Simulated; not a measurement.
# AgAu under changes of volume

One of the cells (17.522 Å³/atom); the others are scaled copies at fixed shape and fractional positions:

```
CELL_PARAMETERS angstrom
2.93517 0.00000 0.00000
-1.46758 2.54193 0.00000
0.00000 0.00000 4.69691
ATOMIC_POSITIONS crystal
Au 0.66667 0.33333 0.00000
Ag 0.00000 0.00000 0.50000
```

The cell comes from a database or a generator and needn't be the stable form of this composition.

```yaml
Program: an electronic-structure code
Functional: r2SCAN
Potentials_or_basis: all-electron LAPW, scalar-relativistic
Cutoff: 242 eV (chosen from the basis error)
Basis_error_allowed: 0.001 eV/atom
k_mesh: 10 × 10 × 6
Occupations: fermi-dirac, width 0.05 eV
Spin: no spin polarisation
```

```csv
volume (Å³/atom),energy over the lowest point (meV/atom),pressure (GPa)
16.470,25.66,8.7
16.821,10.39,5.3
17.171,?,?
17.522,0.00,-0.3
17.872,3.26,-2.6
18.223,11.22,-4.6
18.573,23.25,-6.4
```

Problem. What does the run at 17.171 Å³/atom give?

Solution. Energy over the lowest point 2.12 meV/atom; pressure 2.3 GPa.

Worked out: A Birch-Murnaghan fit of order 3 (a polynomial in V^(-2/3)) to the other rows has its minimum at 17.48 Å³/atom with B0 = V·E''(V) = 124 GPa and B' = 5.6 at fixed shape and positions, which overstates the stiffness. It gives 2.14 meV/atom at 17.171 Å³/atom, against the run's 2.12, and -dE/dV = 2.3 GPa, against 2.3.

Energies are extrapolated to zero smearing.

Timing: 7 timed runs behind this (r2SCAN single point; inputs of 2 atoms) took 38 to 51 s of wall time each (median 41 s), on one thread of Arm Neoverse V2. Launch command: `dft run input.yaml --threads 1 --pin off --max-ram 3072MiB --backend cpu --events-out ev --progress --plain --runs-dir out`. The hosts were shared, and the program was a development build.
